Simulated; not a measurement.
Two states of Sr₂CuO₃

```
Sr Cu O
1.0
     0.00000    0.00000    3.47179
   -12.63991    3.89717    0.00000
     6.31996    1.94859   -1.73590
Sr Cu O
4 2 6
Direct
  0.42620 0.07380 0.85240
  0.92620 0.57380 0.85240
  0.07380 0.42620 0.14760
  0.57380 0.92620 0.14760
  0.25000 0.25000 0.50000
  0.75000 0.75000 0.50000
  0.32700 0.17300 0.65400
  0.82700 0.67300 0.65400
  0.17300 0.32700 0.34600
  0.67300 0.82700 0.34600
  0.00000 0.00000 0.00000
  0.50000 0.50000 0.00000
```

Level: PBE, with U = 3.16 eV and J = 0.7 eV on Cu d (all-electron-ortho-atomic projectors); 420 eV; 6×3×6 Γ-centred mesh; gaussian occupations (width 0.0354 eV); the program, fixed geometry.

State A: Cu5 down, Cu6 up (collinear spin). State B: no moments (no spin polarisation).

Task: Compare the two self-consistent states.

Result: State A is lower by 11.2 meV an atom at zero smearing.

```json
{"state": "A", "free energy (meV/atom)": "0.0", "largest moment in a small sphere (μB)": "0.39", "net moment (μB/cell)": "0.00", "gap on mesh (eV)": "0.98", "pressure (GPa)": "5.0", "largest force (eV/Å)": "0.39"}
{"state": "B", "free energy (meV/atom)": "11.1", "largest moment in a small sphere (μB)": "0.00", "net moment (μB/cell)": "0.00", "gap on mesh (eV)": "metal", "pressure (GPa)": "4.9", "largest force (eV/Å)": "0.36"}
```

Origin: a database entry at a rescaled volume. Caveats: the k mesh is coarse if the cell is a metal.

Timing: of two timed runs behind this (inputs of 12 atoms), the shorter needed 38 s of wall time and the longer 1.9 min, on 2 threads (processor not recorded). The program was a development build.
